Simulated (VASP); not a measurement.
## SiO2 (Quartz): relaxation of cell and atoms with PBE

SiO2 (Quartz):

```
Si O
1.0
     4.91580    0.00000    0.00000
    -2.45790    4.25721    0.00000
     0.00000    0.00000    5.40910
Si O
3 6
Direct
  0.53030 0.00000 0.33333
  0.00000 0.53030 0.66667
  0.46970 0.46970 0.00000
  0.14620 0.41420 0.88100
  0.58580 0.73200 0.21433
  0.26800 0.85380 0.54767
  0.41420 0.14620 0.11900
  0.73200 0.58580 0.78567
  0.85380 0.26800 0.45233
```

```yaml
Program: VASP 6.6.1
Task: relaxation of cell and atoms
Functional: PBE
Potentials_or_basis: VASP PAW PBE potentials, release 64 (Si, O)
Cutoff: 600 eV
k_mesh: 6 × 6 × 5
Occupations: gaussian, width 0.03 eV
Spin: no spin polarisation
Further_INCAR_settings: ALGO = Normal; EDIFF = 1e-06; IBRION = 2; EDIFFG = -0.01; NSW = 90; ISIF = 3
```

```json
{"Relaxed volume": "13.31 Å³/atom", "Relaxed cell": "a = 5.015 Å, b = 5.015 Å, c = 5.500 Å, α = 90.00°, β = 90.00°, γ = 120.00°", "Space group after relaxing (to 0.05 Å)": "P3_121 (No. 152)", "Energy gained by relaxing": "10.9 meV/atom", "Ionic steps": "25", "Pressure after relaxing": "0.0 GPa", "Largest force after relaxing": "0.009 eV/Å", "Band gap on the k mesh": "5.69 eV, indirect (least direct gap 6.02 eV)"}
```

Forces on the atoms (eV/Å):
```
Si  -0.009  0.000  0.000
Si   0.005 -0.008  0.000
Si   0.005  0.008  0.000
O    0.006  0.001 -0.002
O   -0.004  0.005 -0.002
O   -0.002 -0.006 -0.002
O   -0.002  0.006  0.002
O    0.006 -0.001  0.002
O   -0.004 -0.005  0.002
```

Stress tensor (GPa, compression positive):
```
-0.05  0.00  0.00
 0.00 -0.05  0.00
 0.00  0.00  0.03
```

The path:
```csv
step,energy change (eV),largest force (eV/Å),pressure (GPa),volume (Å³)
1,0.0000,0.3794,7.02,113.20
2,0.0866,0.6015,-8.39,122.47
3,-0.0866,0.0555,0.01,116.92
4,-0.0866,0.0480,0.13,116.84
5,-0.0873,0.0426,0.12,116.96
6,-0.0889,0.0380,0.08,117.32
7,-0.0904,0.0863,-0.07,118.05
8,-0.0910,0.0595,-0.01,118.12
9,-0.0915,0.0915,0.01,118.22
10,-0.0916,0.1723,0.05,118.41
11,-0.0917,0.1324,0.03,118.32
12,-0.0919,0.1289,0.03,118.35
13,-0.0927,0.1181,0.03,118.45
14,-0.0940,0.0976,0.02,118.65
15,-0.0959,0.0616,0.00,119.05
16,-0.0968,0.0598,-0.14,119.86
17,-0.0969,0.0609,-0.06,119.62
18,-0.0972,0.0373,0.00,119.61
19,-0.0974,0.0657,0.13,119.60
20,-0.0976,0.0500,0.13,119.61
21,-0.0979,0.0079,0.12,119.67
22,-0.0979,0.0115,0.12,119.68
23,-0.0979,0.0085,0.07,119.72
24,-0.0979,0.0103,-0.04,119.79
25,-0.0979,0.0091,-0.02,119.78
```

Final structure:
```yaml
crystal:
  lattice:
    - [5.01457, 0.00000, 0.00000]
    - [-2.50728, 4.34274, 0.00000]
    - [0.00000, 0.00000, 5.50033]
  atoms:
    - { symbol: Si, position: [0.52491, 0.00000, 0.33333] }
    - { symbol: Si, position: [0.00000, 0.52491, 0.66667] }
    - { symbol: Si, position: [0.47509, 0.47509, 0.00000] }
    - { symbol: O, position: [0.15651, 0.41455, 0.87366] }
    - { symbol: O, position: [0.58545, 0.74196, 0.20699] }
    - { symbol: O, position: [0.25804, 0.84349, 0.54032] }
    - { symbol: O, position: [0.41455, 0.15651, 0.12634] }
    - { symbol: O, position: [0.74196, 0.58545, 0.79301] }
    - { symbol: O, position: [0.84349, 0.25804, 0.45968] }
```

Levels at points of the mesh, in eV from the valence-band top:
| k point | band 20 | band 21 | band 22 | band 23 | band 24 | band 25 | band 26 | band 27 | band 28 | band 29 |
| --- | --- | --- | --- | --- | --- | --- | --- | --- | --- | --- |
| (0.00, 0.00, 0.00) | -0.95 | -0.95 | -0.53 | -0.33 | -0.33 | 5.69 | 9.08 | 9.08 | 9.36 | 9.36 |
| (0.50, 0.00, 0.00) | -1.07 | -1.02 | -0.79 | -0.26 | -0.02 | 7.85 | 8.64 | 9.44 | 9.50 | 10.15 |

Run time: 2.8 min on 4 MPI ranks on Intel(R) Xeon(R) 6975P-C (Granite Rapids) (shared host), peak memory 0.31 GiB a rank.

Caveat: an odd mesh through Γ misses points on the zone boundary, where band edges often lie. Expect the measured gap to be larger: semilocal functionals such as PBE lack the derivative discontinuity.
